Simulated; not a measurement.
Equilibrium volume of InRh by functional

Space group Pm-3m (No. 221). a = 3.196 Å, b = 3.196 Å, c = 3.196 Å, α = 90.00°, β = 90.00°, γ = 90.00°
| atom | site | symmetry | x | y | z |
| --- | --- | --- | --- | --- | --- |
| In | 1b | m-3m | 0.5000 | 0.5000 | 0.5000 |
| Rh | 1a | m-3m | 0.0000 | 0.0000 | 0.0000 |

The runs use the primitive cell with vectors (3.196, 0.000, 0.000), (0.000, 3.196, 0.000), (0.000, 0.000, 3.196) Å, to which the k mesh refers.

The cell comes from COD entry 1539275, which wasn't checked; take it as a given geometry.

No spin–orbit coupling, which matters for the heavy atoms here.

All-electron LAPW, scalar-relativistic.

Sampling and basis: a Γ-centred 10×10×10 k mesh, Fermi–Dirac smearing of 0.03 eV, basis error target 1 meV/atom, no spin polarisation.

With PBE, a Birch–Murnaghan fit over five volumes gives V0 = 16.97 Å³/atom, B0 = 150.3 GPa and B0′ = 5.09. At the listed cell (16.32 Å³/atom) the functionals give these pressures:

```tsv
functional	P (GPa)
PBE	6.40
LDA	-5.75
PBEsol	-1.07
r²SCAN	1.45
```

Q: Taking the stiffness at this cell, B = B0 + B0′P = 182.8 GPa, to hold for all functionals, estimate each one's zero-pressure volume for this shape.

A: Murnaghan's form from the cell, V0 = V (1 − B0′P/B)^(−1/B0′), gives LDA 15.85, PBEsol 16.23, r²SCAN 16.46 Å³/atom, against 16.97 for PBE; in length, LDA -2.2 %, PBEsol -1.5 %, r²SCAN -1.0 % from PBE. Each functional's own stiffness differs, by 20 to 30 % at times, and the shifts of volume are uncertain by as much.

Q: A second r²SCAN run at V/V(cell) = 0.96 gives 9.46 GPa. Use both r²SCAN points to improve its estimate.

A: The mean modulus over that step is −ΔP/Δln V = 196 GPa. A Murnaghan curve with the same B0′ through both points has B0 = 169 GPa and V0 = 16.46 Å³/atom, which confirms the first estimate of 16.46.

Time and hardware: 9 timed runs behind this (inputs of 2 atoms) needed 23 to 41 s of wall time each (median 24 s), on one thread (processor not recorded). The program was a development build.
